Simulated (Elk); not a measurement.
## CuI and the effect of the functional

```
I Cu
1.0
     0.00000    3.03150    3.03150
     3.03150    0.00000    3.03150
     3.03150    3.03150    0.00000
I Cu
1 1
Cartesian
  0.0000 0.0000 0.0000
  4.5473 4.5473 4.5473
```

Kept alike: task band structure; k mesh 8 × 8 × 8; occupations fermi-dirac, width 0.05 eV; no spin polarisation. Program: Elk, all-electron APW+lo. The mesh is that of the run's cell of 2 atoms. No spin-orbit coupling.

| functional | band gap (eV) |
| --- | --- |
| LDA | 0.936 |
| PBEsol | 1.000 |
| TB-mBJ | 2.268 |

Spin-orbit coupling, left out here, moves the band edges of heavy atoms and can close or invert small gaps. Gaps are the smaller of the mesh's and the band path's.

The band gap runs from 0.936 (LDA) to 2.268 eV (TB-mBJ).

Cost: 3 timed runs behind this (inputs of 2 atoms) took 19 s to 2.8 min of wall time each, on 4 threads of Arm Neoverse V1. The hosts were shared with other jobs.
